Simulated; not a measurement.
# Sb under changes of volume

One of the cells (26.654 Å³/atom); the others are scaled copies at fixed shape and fractional positions:

```
Sb
1.0
     3.35453    0.00000    0.00000
    -1.67727    2.90511    0.00000
     0.00000    0.00000    5.47016
Sb
2
Direct
  0.66667 0.33333 0.75000
  0.33333 0.66667 0.25000
```

This isn't the form of Sb at room conditions, which is rhombohedral.

| Item | Value |
| --- | --- |
| Program | unnamed code |
| Functional | r2SCAN |
| Potentials or basis | all-electron LAPW, scalar-relativistic |
| Cutoff | 156 eV (chosen from the basis error) |
| Basis error allowed | 0.001 eV/atom |
| k mesh | 9 × 9 × 5 |
| Occupations | fermi-dirac, width 0.05 eV |
| Spin | no spin polarisation |

```csv
volume (Å³/atom),energy over the lowest point (meV/atom),pressure (GPa)
25.055,27.72,5.3
25.588,13.24,3.6
26.121,?,?
26.654,0.05,0.7
27.187,0.00,-0.5
27.720,3.62,-1.6
28.253,10.56,-2.6
```

Problem. What does the run at 26.121 Å³/atom give?

Solution. Energy over the lowest point 4.26 meV/atom; pressure 2.0 GPa.

Worked out: A Birch-Murnaghan fit of order 3 (a polynomial in V^(-2/3)) to the other rows has its minimum at 26.92 Å³/atom with B0 = V·E''(V) = 60 GPa and B' = 5.6 at fixed shape and positions, which overstates the stiffness. It gives 4.25 meV/atom at 26.121 Å³/atom, against the run's 4.26, and -dE/dV = 2.0 GPa, against 2.0.

Energies are extrapolated to zero smearing.

Timing: 5 timed runs behind this (r2SCAN single point; inputs of 2 atoms) took 5.7 to 5.9 s of wall time each (median 5.7 s), on one thread of Intel Xeon Platinum 8488C (Sapphire Rapids). Launch command: `dft run input.yaml --threads 1 --pin off --max-ram 3072MiB --backend cpu --events-out ev --progress --plain --runs-dir out`. The hosts were shared, so the times are rough. The program was a development build.
